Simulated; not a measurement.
Relaxed sheet of HfSeS:

```xyz
3
Lattice="3.6754 0.0000 0.0000 -1.8377 3.1830 0.0000 0.0000 0.0000 32.0796" Properties=species:S:1:pos:R:3 pbc="T T F"
S     0.0000    2.1220   14.5227
Hf    1.8377    1.0610   15.9237
Se    0.0000    0.0000   17.5586
```

The calculation used DFT PBE+D3(BJ), scalar-relativistic, plane waves, PAW. Cutoff 420 eV; k points 9×9×1 on the computed 3-atom cell (Γ-centred); Gaussian smearing, width 0.02 eV; no spin polarisation. The sheet is isolated along c (Coulomb cut-off).

Atoms relax at each strain; stress is positive in compression. Unstrained: gap 0.75 eV, thickness 3.036 Å.

**Question.** How does it respond to strain along x (y held) of -2, +2, +5 %?

**Answer.**
| strain (%) | ΔE (meV/cell) | σxx (N/m) | σyy (N/m) | gap | thickness (Å) |
| --- | --- | --- | --- | --- | --- |
| -2 | 11.8 | 1.64 | 0.30 | 0.53 eV | 3.068 |
| +2 | 10.8 | -1.45 | -0.29 | 0.79 eV | 3.004 |
| +5 | 63.9 | -3.34 | -0.68 | 0.89 eV | 2.954 |

Spin-orbit coupling is left out, which matters for the bands of heavy elements. An odd mesh misses points on the zone edge, so a gap read on it can be too wide. Gaps are read on the k points sampled, so a band crossing between them can be missed.

Wall-clock times with 3 atoms in the input, where recorded: PBE+D3(BJ) cell relaxation (2 runs), 13 to 46 s each on 2 to 4 threads; PBE+D3(BJ) relaxation (3 runs), 78 to 91 s each on 2 threads. They ran on Arm Neoverse V1 (where recorded). Each time covers all that its run computed. Some hosts were shared, so the times are rough. The program was a development build.
